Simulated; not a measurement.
# BiS: a series of runs

Runs on BiS. Level: PBE. Tasks: relaxation of the atoms.

All numbers are computed with an electronic-structure code; they aren't measurements. Logs are shortened: lines on timing, memory, paths and dates and some standing lists are left out, and cuts for length are marked.

## (1) Starting point

The cell holds a slab with vacuum, 4 atoms: a = 3.996 Å, b = 3.996 Å, c = 10.619 Å, α = 96.39°, β = 96.39°, γ = 89.14°.

## (2) Relaxation of the atoms, PBE, 41.87 Å³/atom

The input, input.yaml:

```yaml
crystal:
  lattice:
    - [2.847108, -2.804516, 0.0]
    - [2.847108, 2.804516, 0.0]
    - [-1.658287, 0.0, 10.4882208]
  atoms:
    - { symbol: Bi, position: [0.810825, 0.810825, 0.657291] }
    - { symbol: Bi, position: [0.189175, 0.189175, 0.342709] }
    - { symbol: S, position: [0.266391, 0.266391, 0.614405] }
    - { symbol: S, position: [0.733609, 0.733609, 0.385595] }
hamiltonian:
  xc: pbe
  pseudopotentials: { kind: paw }
kpoints:
  mp_grid: { grid: [6, 6, 2] }
scf:
  occupations: { method: fermi_dirac, width: 0.05 }
output:
  forces: true
  stress: true
  eigenvalues: true
relax:
  f_tol: 0.01
  max_steps: 40
```

Potentials or basis: built-in PAW.

On the command line:

```sh
> dft run input.yaml --threads 2 --pin off --max-ram 5632MiB --backend cpu --events-out ev --progress --plain --runs-dir out
```

Standard output:

```text
Warning: output.stress: scf.convergence.dr2_threshold = 1e-7 eV (the SCF's general default) is looser than the 4e-10 eV advised for a printed stress (1e-10 eV for each atom of the cell: 4). What an SCF threshold leaves in a stress goes as its square root, and in the free energy as the threshold itself, and one threshold admits the most on a small cell: of the crystals measured, under no hybrid functional and no lock of the moments, on runs that ended without the residual-converged pass, on stresses that held no estimate of that error, the worst erred by over 100 MPa in a component at 1e-7 eV an atom and by under 5 at 1e-10. Every solve of this run answers to scf.convergence.dr2_threshold, and the tensor of one is reported: a single SCF on the reported geometry and on this run's grids (its basis.xc_grid and basis.ecutrho_ratio typed), with scf.convergence.dr2_threshold at 4e-10 eV or tighter, prints it and tightens no other solve. Else set scf.convergence.dr2_threshold to 4e-10 eV or tighter. The threshold is an SCF's pass mark: one that does not reach it within its budget of iterations ends unconverged, or closes short of it on a stop that the run arms, and scf.convergence.dr2_threshold's page says what that costs each kind of run
Warning: RAYON_NUM_THREADS=2 ignored (pool sized by the plan → 2); use --threads N
Engine: dft, x86_64-unknown-linux-gnu
Pseudopotentials: kind: paw
Pseudopotential: Bi, paw, valence charge 15, recommended cutoff 420 eV (normal), Bi.paw
Pseudopotential: S, paw, valence charge 6, recommended cutoff 420 eV (normal), S.paw
Functional definition: PBE
  parameter kappa = 0.804
  parameter beta = 0.06672455060314922
  exchange = pbe_x(kappa = kappa, mu = beta*pi^2/3)
  correlation = pbe_c(beta = beta)
Crystal: 4 atoms, lattice volume = 167.492 Å³
Basis set: ecut = 420 eV, 3291 PW (Γ), exchange–correlation on 54×54×144 points (8 copies of the dense FFT grid, shifted against one another)
Bands: 26, of which v1, the nominal top of the filled ones, is band 21 counted from 1 (20 counted from 0)
Symmetry: 4 space group operations
Space group: C2/m (ITA 12), of the structure as read, at distance tolerance 5.5e-5 Å
k-points: 26 of 72
Non-local potential: Bi, projectors of the file, l = 0: 2, l = 1: 2, l = 2: 2, l = 3: 2
Non-local potential: S, projectors of the file, l = 0: 2, l = 1: 2, l = 2: 2
PAW form: soft (Blöchl's): semilocal exchange-correlation on the pseudo side does not see the compensation charge
PAW one-centre angular grid: Bi, 590 points (default); XC on 64 Gauss nodes
PAW one-centre angular grid: S, 110 points (default); XC on 64 Gauss nodes
Initial density: superposition of atomic densities (neutral atoms: chi_scale 0, normalization atom), corrected by the library's trained network
Initial wavefunctions: pseudopotential atomic-orbital guess
Functional: x = pbe(κ = 0.804, μ = 0.2195149727645171), c = pbe(β = 0.06672455060314922)
SCF iter   1: F=—  HF=-26597.281112 eV  |F-HF|=—  |Δ(HF+E_count)|=         —  Δρ=2.76e-3  dr2=2.35e-2  ethr=1.77e-3  ⟨swp⟩=6.9  Hψ=3398  notcnv=0
preconditioner: auto → LDOS  [insulator: Δε(μ)=0.386 eV  Ē_g=8.506 eV  σ=0.050 eV  W_gap=0.82  n_scr=26 (ndim 8)  ℏωp=13.5 eV  f_vac=0.336  D(μ)=1.01/eV (n_scr^D=2)  ε∞_Penn≈3.5  β→1.0]
SCF iter   2: F=—  HF=-26597.283262 eV  |F-HF|=—  |Δ(HF+E_count)|=   2.15e-3  Δρ=1.98e-3  dr2=2.07e-2  ethr=5.59e-5  ⟨swp⟩=2.8  Hψ=1594  notcnv=0  defer=2
SCF iter   3: F=—  HF=-26597.278844 eV  |F-HF|=—  |Δ(HF+E_count)|=   4.42e-3  Δρ=5.29e-4  dr2=1.34e-3  ethr=4.92e-5  ⟨swp⟩=2.0  Hψ=1244  notcnv=0  defer=2
SCF iter   4: F=—  HF=-26597.278770 eV  |F-HF|=—  |Δ(HF+E_count)|=   7.46e-5  Δρ=1.14e-4  dr2=3.82e-5  ethr=3.19e-6  ⟨swp⟩=3.0  Hψ=1226  notcnv=0  defer=2
SCF iter   5: F=—  HF=-26597.278784 eV  |F-HF|=—  |Δ(HF+E_count)|=   1.42e-5  Δρ=3.32e-5  dr2=2.75e-6  ethr=9.10e-8  ⟨swp⟩=2.8  Hψ=1231  notcnv=0  defer=2
SCF iter   6: F=-26597.278784 eV  HF=-26597.278784 eV  |F-HF|=5.65e-8  |Δ(HF+E_count)|=   1.80e-7  Δρ=6.75e-6  dr2=8.33e-8  ethr=5.95e-9  ⟨swp⟩=7.4  Hψ=3362  notcnv=0
SCF 1 converged in 6 iterations: F = -26597.278784 eV  dr2 = 8.33e-8
relax step   1: F+E_penalty+E_count = -26597.27878407 eV  Δ(F+E_penalty+E_count) = +0.000e0 eV  max|allowed force component| = 2.750e-1 eV/Å  Δτ_max = 0.0000 Å  (6 SCF iters, dr2 threshold 2.50e-6 eV, accepted)
Initial density: handed on by an earlier stage of this run
Initial wavefunctions: those handed on with the density
iter 1 solved again at ethr=4.43e-5 eV; its pass at ethr=3.10e-3 eV (dr2=1.86e-2 eV) is discarded
SCF iter   1: F=—  HF=-26597.287759 eV  |F-HF|=—  |Δ(HF+E_count)|=         —  Δρ=3.06e-3  dr2=1.91e-2  ethr=4.43e-5  ⟨swp⟩=1.3  Hψ=3350  notcnv=0  defer=1
preconditioner: auto → LDOS  [insulator: Δε(μ)=0.260 eV  Ē_g=8.325 eV  σ=0.050 eV  W_gap=0.77  n_scr=26 (ndim 8)  ℏωp=13.5 eV  f_vac=0.317  D(μ)=1.10/eV (n_scr^D=2)  ε∞_Penn≈3.6  β→1.0]
SCF iter   2: F=—  HF=-26597.287525 eV  |F-HF|=—  |Δ(HF+E_count)|=   2.34e-4  Δρ=1.54e-3  dr2=8.30e-3  ethr=4.43e-5  ⟨swp⟩=2.1  Hψ=1353  notcnv=0  defer=1
SCF iter   3: F=—  HF=-26597.285911 eV  |F-HF|=—  |Δ(HF+E_count)|=   1.61e-3  Δρ=5.45e-4  dr2=1.49e-3  ethr=1.98e-5  ⟨swp⟩=2.0  Hψ=1351  notcnv=0  defer=1
SCF iter   4: F=—  HF=-26597.285599 eV  |F-HF|=—  |Δ(HF+E_count)|=   3.12e-4  Δρ=1.61e-4  dr2=6.37e-5  ethr=3.55e-6  ⟨swp⟩=3.0  Hψ=1222  notcnv=0  defer=1
iter 5 did not close the SCF: its close was put off until two iterations running show no level that it waits for move by more than its bar (scf_convergence_deferred on its scf_iter line)
SCF iter   5: F=-26597.285585 eV  HF=-26597.285584 eV  |F-HF|=6.27e-7  |Δ(HF+E_count)|=   1.47e-5  Δρ=3.19e-5  dr2=2.35e-6  ethr=1.13e-8  ⟨swp⟩=6.2  Hψ=3765  notcnv=0
SCF iter   6: F=-26597.285586 eV  HF=-26597.285586 eV  |F-HF|=4.99e-8  |Δ(HF+E_count)|=   1.63e-6  Δρ=7.48e-6  dr2=1.18e-7  ethr=5.59e-9  ⟨swp⟩=2.4  Hψ=2483  notcnv=0
SCF 2 converged in 6 iterations: F = -26597.285586 eV  dr2 = 1.18e-7
relax step   2: F+E_penalty+E_count = -26597.28558595 eV  Δ(F+E_penalty+E_count) = -6.802e-3 eV  max|allowed force component| = 2.489e-1 eV/Å  Δτ_max = 0.1129 Å  (6 SCF iters, dr2 threshold 4.73e-6 eV, accepted)
SCF iter   1: F=—  HF=-26597.302184 eV  |F-HF|=—  |Δ(HF+E_count)|=         —  Δρ=1.80e-3  dr2=7.95e-3  ethr=1.59e-4  ⟨swp⟩=5.8  Hψ=2473  notcnv=0  defer=1
preconditioner: auto → LDOS  [insulator: Δε(μ)=0.329 eV  Ē_g=8.400 eV  σ=0.050 eV  W_gap=0.85  n_scr=26 (ndim 8)  ℏωp=13.5 eV  f_vac=0.327  D(μ)=1.05/eV (n_scr^D=2)  ε∞_Penn≈3.6  β→1.0]
SCF iter   2: F=—  HF=-26597.301937 eV  |F-HF|=—  |Δ(HF+E_count)|=   2.47e-4  Δρ=1.00e-3  dr2=4.29e-3  ethr=1.89e-5  ⟨swp⟩=2.0  Hψ=1545  notcnv=0  defer=1
SCF iter   3: F=—  HF=-26597.301080 eV  |F-HF|=—  |Δ(HF+E_count)|=   8.57e-4  Δρ=3.29e-4  dr2=5.18e-4  ethr=1.02e-5  ⟨swp⟩=2.0  Hψ=1238  notcnv=0  defer=1
SCF iter   4: F=—  HF=-26597.300836 eV  |F-HF|=—  |Δ(HF+E_count)|=   2.43e-4  Δρ=8.39e-5  dr2=1.93e-5  ethr=1.23e-6  ⟨swp⟩=3.0  Hψ=1242  notcnv=0  defer=1
SCF iter   5: F=-26597.300834 eV  HF=-26597.300834 eV  |F-HF|=1.56e-8  |Δ(HF+E_count)|=   2.81e-6  Δρ=2.11e-5  dr2=1.16e-6  ethr=9.22e-9  ⟨swp⟩=7.5  Hψ=3320  notcnv=0
SCF 3 converged in 5 iterations: F = -26597.300834 eV  dr2 = 1.16e-6
relax step   3: F+E_penalty+E_count = -26597.30083358 eV  Δ(F+E_penalty+E_count) = -1.525e-2 eV  max|allowed force component| = 3.083e-2 eV/Å  Δτ_max = 0.0644 Å  (5 SCF iters, dr2 threshold 3.87e-6 eV, accepted)
SCF iter   1: F=—  HF=-26597.301331 eV  |F-HF|=—  |Δ(HF+E_count)|=         —  Δρ=3.78e-4  dr2=2.41e-4  ethr=8.10e-6  ⟨swp⟩=3.0  Hψ=1732  notcnv=0  defer=1
preconditioner: auto → LDOS  [insulator: Δε(μ)=0.342 eV  Ē_g=8.411 eV  σ=0.050 eV  W_gap=0.84  n_scr=26 (ndim 8)  ℏωp=13.5 eV  f_vac=0.327  D(μ)=1.03/eV (n_scr^D=2)  ε∞_Penn≈3.6  β→1.0]
SCF iter   2: F=—  HF=-26597.301305 eV  |F-HF|=—  |Δ(HF+E_count)|=   2.66e-5  Δρ=1.60e-4  dr2=6.98e-5  ethr=5.74e-7  ⟨swp⟩=2.1  Hψ=1149  notcnv=0  defer=1
SCF iter   3: F=—  HF=-26597.301203 eV  |F-HF|=—  |Δ(HF+E_count)|=   1.02e-4  Δρ=5.91e-5  dr2=1.14e-5  ethr=1.66e-7  ⟨swp⟩=2.9  Hψ=1253  notcnv=0  defer=1
SCF iter   4: F=—  HF=-26597.301200 eV  |F-HF|=—  |Δ(HF+E_count)|=   3.41e-6  Δρ=1.46e-5  dr2=5.61e-7  ethr=2.71e-8  ⟨swp⟩=3.0  Hψ=1247  notcnv=0  defer=1
SCF iter   5: F=-26597.301200 eV  HF=-26597.301200 eV  |F-HF|=6.70e-9  |Δ(HF+E_count)|=   1.29e-7  Δρ=3.23e-6  dr2=2.50e-8  ethr=2.38e-10  ⟨swp⟩=6.8  Hψ=3191  notcnv=0
SCF 4 converged in 5 iterations: F = -26597.301200 eV  dr2 = 2.50e-8
relax step   4: F+E_penalty+E_count = -26597.30119977 eV  Δ(F+E_penalty+E_count) = -3.662e-4 eV  max|allowed force component| = 9.983e-3 eV/Å  Δτ_max = 0.0118 Å  (5 SCF iters, accepted)
SCF iter   1: F=—  HF=-26597.301327 eV  |F-HF|=—  |Δ(HF+E_count)|=         —  Δρ=8.52e-5  dr2=1.50e-5  ethr=2.34e-7  ⟨swp⟩=2.9  Hψ=1542  notcnv=0
preconditioner: auto → LDOS  [insulator: Δε(μ)=0.343 eV  Ē_g=8.412 eV  σ=0.050 eV  W_gap=0.84  n_scr=26 (ndim 8)  ℏωp=13.5 eV  f_vac=0.327  D(μ)=1.03/eV (n_scr^D=2)  ε∞_Penn≈3.6  β→1.0]
SCF iter   2: F=—  HF=-26597.301244 eV  |F-HF|=—  |Δ(HF+E_count)|=   8.39e-5  Δρ=4.17e-5  dr2=6.33e-6  ethr=3.58e-8  ⟨swp⟩=2.6  Hψ=1333  notcnv=0
SCF iter   3: F=—  HF=-26597.301242 eV  |F-HF|=—  |Δ(HF+E_count)|=   1.43e-6  Δρ=1.36e-5  dr2=7.87e-7  ethr=1.51e-8  ⟨swp⟩=3.0  Hψ=1264  notcnv=0
SCF iter   4: F=-26597.301242 eV  HF=-26597.301242 eV  |F-HF|=1.84e-8  |Δ(HF+E_count)|=   1.76e-7  Δρ=3.57e-6  dr2=3.29e-8  ethr=2.38e-10  ⟨swp⟩=4.6  Hψ=3191  notcnv=0
SCF 5 converged in 4 iterations: F = -26597.301242 eV  dr2 = 3.29e-8
relax step   5: F+E_penalty+E_count = -26597.30124190 eV  Δ(F+E_penalty+E_count) = -4.213e-5 eV  max|allowed force component| = 6.124e-3 eV/Å  Δτ_max = 0.0029 Å  (4 SCF iters, accepted)
SCF converged after 4 iterations
Free energy (F): -26597.301242 eV
Harris-Foulkes:  -26597.301242 eV  (|F-HF|=1.84e-8)
Internal energy: -26597.291415 eV  (E = F + TS)
E sigma→0 (E₀):  -26597.296329 eV
Entropy (-TS):   -0.009826 eV (-2.457 meV/atom)
Fermi energy:    4.559760 eV
--- Per-component energies (eV) ---
  E_band       = -421.442912
  E_kinetic    = 813.321843
  E_local      = -6757.193935  (includes V_loc(G=0)·N_el)
  E_nonlocal   = 1180.164068
  E_hartree    = 2692.890079
  E_xc         = -495.790801
  E_vxc        = -461.666482  (∫ρ·V_xc dr)
  E_paw        = -22526.319419  (= ΣΔE_a)
  E_vpaw       = -581.846119  (= ΣTr[D̂ρ^β])
  E_aug_tail   = -0.000865  (compensation charges beyond the density's cutoff)
  E_ewald      = -1504.362386
  E_smearing   = -0.009826  (= −TS)
  E_closure    = -0.000000  (closes the sum)
  Σ components = -26597.301242   (vs F -26597.301242, Δ=0.00e0)
--- Forces (eV/Å), atoms counted from 1 ---
  atom   1  Bi     0.00612426     0.00000000    -0.00082591
  atom   2  Bi    -0.00612426    -0.00000000     0.00082591
  atom   3  S     -0.00508665    -0.00000000     0.00325110
  atom   4  S      0.00508665     0.00000000    -0.00325110
  max |Σ_I F_I| component: 8.67e-19 eV/Å
--- Stress (GPa, compression-positive) ---
        0.346453       0.000000       0.004580
        0.000000       0.681559       0.000000
        0.004581       0.000000      -0.014555
  P = ⅓ Tr σ = 0.3378 GPa (3.378 kbar)
--- Band table (eV; the first three rows and the last of 26) ---
  k-point 0: bands = ["-19.0005", "-18.9982", "-18.9732", "-18.9702", "-18.8951", "-18.8879", "-18.8878", "-18.8797", "-18.8705", "-18.8680", "-10.5058", "-9.4386", "-5.2067", "-4.1637", "-0.5224", "0.1073", "0.2063", "0.9195", "1.0106", "2.7374", "3.6417", "5.9548", "7.0678", "7.8236", "8.1149", "8.4434"]
  k-point 1: bands = ["-19.0005", "-18.9982", "-18.9732", "-18.9702", "-18.8951", "-18.8879", "-18.8878", "-18.8797", "-18.8705", "-18.8680", "-10.5058", "-9.4388", "-5.2073", "-4.1625", "-0.5161", "0.1072", "0.2063", "0.9195", "1.0104", "2.7247", "3.5269", "6.4230", "7.0695", "7.8166", "8.1107", "8.2498"]
  k-point 2: bands = ["-18.9939", "-18.9918", "-18.9775", "-18.9746", "-18.8924", "-18.8867", "-18.8857", "-18.8814", "-18.8699", "-18.8682", "-10.3020", "-9.2587", "-5.7098", "-4.6663", "-0.5503", "0.3794", "0.4325", "1.1812", "1.5365", "2.6219", "3.7396", "5.7932", "6.5906", "6.8436", "7.3394", "7.7826"]
  k-point 25: bands = ["-19.0211", "-19.0193", "-18.9462", "-18.9449", "-18.8945", "-18.8905", "-18.8841", "-18.8802", "-18.8541", "-18.8538", "-8.3884", "-8.3801", "-6.0532", "-6.0503", "-1.8843", "-1.7731", "-0.9302", "-0.8124", "1.3125", "1.3335", "5.5233", "5.5505", "7.2281", "7.2833", "7.7604", "7.7630"]
--- Relaxed structure (5 steps of the walk, 5 accepted, 0 SCFs on fresh bases) ---
  F+E_penalty+E_count = -26597.30124190 eV   max|allowed force component| = 6.124e-3 eV/Å
  atoms:
    - { symbol: Bi, position: [0.8118877550732733, 0.8118877550732733, 0.6626889272977812] }
    - { symbol: Bi, position: [0.18811224492672654, 0.18811224492672654, 0.3373110727022188] }
    - { symbol: S, position: [0.26824733032497766, 0.26824733032497766, 0.61846053043037] }
    - { symbol: S, position: [0.7317526696750223, 0.7317526696750223, 0.3815394695696301] }
```

Run time: 4.6 s. Hardware: 2 threads of AMD EPYC 9R45 (Zen 5), shared host; peak memory 0.52 GiB.

Results:

- Free energy: -26597.3012 eV
- Energy gained by relaxing: 5.6 meV/atom
- Ionic steps: 5
- Largest force after relaxing: 0.006 eV/Å
- Band gap on the k mesh: none (metal or under the smearing width)

Caveat: spin-orbit coupling is left out, which moves the levels of the heavy elements; the thresholds are loose for stress.

## (3) Relaxation of the atoms, PBE, 42.75 Å³/atom

Changes to input.yaml since step 2:

```diff
@@ -4,3 +4,3 @@
     - [2.847108, 2.804516, 0.0]
-    - [-1.658287, 0.0, 10.4882208]
+    - [-1.658287, 0.0, 10.7067254]
   atoms:
@@ -21,2 +21,6 @@
   eigenvalues: true
+  write_density: true
+  write_potential: true
+  elf: true
+  volumetric_format: npy
 relax:
```

Potentials or basis: built-in PAW.

On the command line:

```sh
> dft run input.yaml --threads 2 --pin off --max-ram 5632MiB --backend cpu --events-out ev --progress --plain --runs-dir out
```

Run time: 4.5 s. Hardware: 2 threads of AMD EPYC 9R45 (Zen 5), shared host; peak memory 0.51 GiB.

The run converged. Its results:

```
Free energy                  : -26597.3009 eV
Energy gained by relaxing    : 0.9 meV/atom
Ionic steps                  : 4
Largest force after relaxing : 0.004 eV/Å
Band gap on the k mesh       : none (metal or under the smearing width)
```

Caveat: spin-orbit coupling is left out, which moves the levels of the heavy elements; the thresholds are loose for stress.
